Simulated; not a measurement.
InGaN2 (P3m1) from a database of computed structures was relaxed with 3 functionals, cell and atoms free, the symmetry of the start kept (meshes: PBE 12×12×4, r2SCAN 12×12×4, PBEsol 12×12×4). Calculated for a static, non-magnetic cell.

The PBE result:
```
CELL_PARAMETERS angstrom
3.39611 0.00000 0.00000
-1.69806 2.94112 0.00000
0.00000 0.00000 5.56013
ATOMIC_POSITIONS crystal
In 0.00000 0.00000 0.99777
Ga 0.66667 0.33333 0.49553
N 0.66667 0.33333 0.14554
N 0.00000 0.00000 0.60277
```

Space group P3m1 (No. 156), trigonal; conventional cell a = 3.396 Å, c = 5.560 Å, 13.88 Å³ an atom. In is surrounded by 4 N at 2.13–2.20 Å; Ga is surrounded by 4 N at 1.95–2.05 Å; N is surrounded by 1 Ga at 1.95 Å and 3 In at 2.13 Å; N is surrounded by 3 Ga at 2.05 Å and 1 In at 2.20 Å.

Q: What lattice does PBEsol give?

A: a = 3.353 Å, c = 5.500 Å; the volume differs by -3.6 % from PBE's. Around In lie 4 N at 2.10–2.17 Å; around Ga lie 4 N at 1.92–2.02 Å; around N lie 1 Ga at 1.92 Å and 3 In at 2.10 Å (further sites aren't listed).

Q: What lattice does r2SCAN give?

A: a = 3.359 Å, c = 5.505 Å; the volume differs by -3.1 % from PBE's. In is surrounded by 4 N at 2.10–2.18 Å; Ga is surrounded by 4 N at 1.92–2.03 Å; N is surrounded by 1 Ga at 1.92 Å and 3 In at 2.10 Å (further sites aren't listed).

Q: Held at the r2SCAN cell, what mean stress does PBE find, and does its sign point to its own minimum?

A: Yes. PBE +4.83 GPa, and its relaxed volume is +3.2 % from r2SCAN's. Compression counts positive, so a positive stress asks for a larger cell.

Wall-clock times with 4 atoms in the input: PBE band structure, 8.7 s; PBE relaxation, 13 s; PBEsol relaxation, 22 s; r2SCAN relaxation, 45 s. They ran on 2 threads of Arm Neoverse V2. Launch command: `dft run input.yaml --threads 2 --pin off --max-ram 2211MiB --backend cpu --events-out ev --progress --plain --runs-dir out`. This isn't a like-for-like benchmark. The hosts were shared, and the program was a development build.
